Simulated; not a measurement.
## Ba under changes of volume

One of the cells (62.989 Å³/atom); the others are scaled copies at fixed shape and fractional positions:

```
Ba
1.0
    -2.50650    2.50650    2.50650
     2.50650   -2.50650    2.50650
     2.50650    2.50650   -2.50650
Ba
1
Cartesian
  0.0000 0.0000 0.0000
```

- Program: an electronic-structure code
- Functional: r2SCAN
- Potentials or basis: all-electron LAPW, scalar-relativistic
- Cutoff: 74 eV (chosen from the basis error)
- Basis error allowed: 0.001 eV/atom
- k mesh: 8 × 8 × 8
- Occupations: fermi-dirac, width 0.05 eV
- Spin: no spin polarisation

```tsv
volume (Å³/atom)	energy over the lowest point (meV/atom)	pressure (GPa)
59.209	?	?
60.469	8.13	0.7
61.729	3.82	0.5
62.989	1.15	0.3
64.249	0.00	0.1
65.508	0.28	-0.1
66.768	1.87	-0.3
```

Problem. What does the run at 59.209 Å³/atom give?

Solution. Energy over the lowest point 14.25 meV/atom; pressure 0.9 GPa.

Worked out: A Birch-Murnaghan fit of order 3 (a polynomial in V^(-2/3)) to the other rows has its minimum at 64.62 Å³/atom with B0 = V·E''(V) = 9.1 GPa (rough, since the energies scatter). It gives 14.20 meV/atom at 59.209 Å³/atom, against the run's 14.25, and -dE/dV = 0.9 GPa, against 0.9.

Energies are extrapolated to zero smearing.

Timing: 7 timed runs behind this (r2SCAN single point) took 2.8 to 2.9 s of wall time each (median 2.9 s), on one thread of Arm Neoverse V1. Launch command: `dft run input.yaml --threads 1 --pin off --max-ram 3072MiB --backend cpu --events-out ev --progress --plain --runs-dir out`. The hosts were shared, and the program was a development build.
